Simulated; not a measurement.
BW at several levels of theory

One geometry, relaxed with PBE, and single points on it; plane waves with PAW potentials, scalar-relativistic unless the row names spin-orbit coupling. No spin polarisation. Meshes are on the primitive cell of 4 atoms. Gaps are the least over mesh and band path; pressure is positive in compression. Smearing is Gaussian, 0.10 eV.

Space group Cmcm (No. 63). a = 3.179 Å, b = 8.509 Å, c = 3.102 Å, α = 90.00°, β = 90.00°, γ = 90.00°
```csv
atom,site,symmetry,x,y,z
B,4c,m2m,0.0000,0.4390,0.7500
W,4c,m2m,0.0000,0.1446,0.7500
```

```csv
level,cutoff (eV),k mesh,gap (eV),pressure (GPa),rough cost with bands (core-min)
PBE,420,14×14×14,0,0.0,2
```

Problem. What do r2SCAN, PBE with spin-orbit coupling, LDA give on the same cell?

Solution.
| level | cutoff (eV) | k mesh | gap (eV) | pressure (GPa) | rough cost with bands (core-min) |
| --- | --- | --- | --- | --- | --- |
| r2SCAN | 500 | 14×14×14 | 0 | -4.9 | 3 |
| PBE with spin-orbit coupling | 420 | 14×14×14 | 0 | -0.3 | 4 |
| LDA | 420 | 14×14×14 | 0 | -13.5 | 2 |

Spin-orbit coupling is left out except in a row that names it, which matters for the bands of heavy elements.

Hardware for the timed runs behind this: one thread of Arm Neoverse V2. The hosts were shared, and the program was a development build.
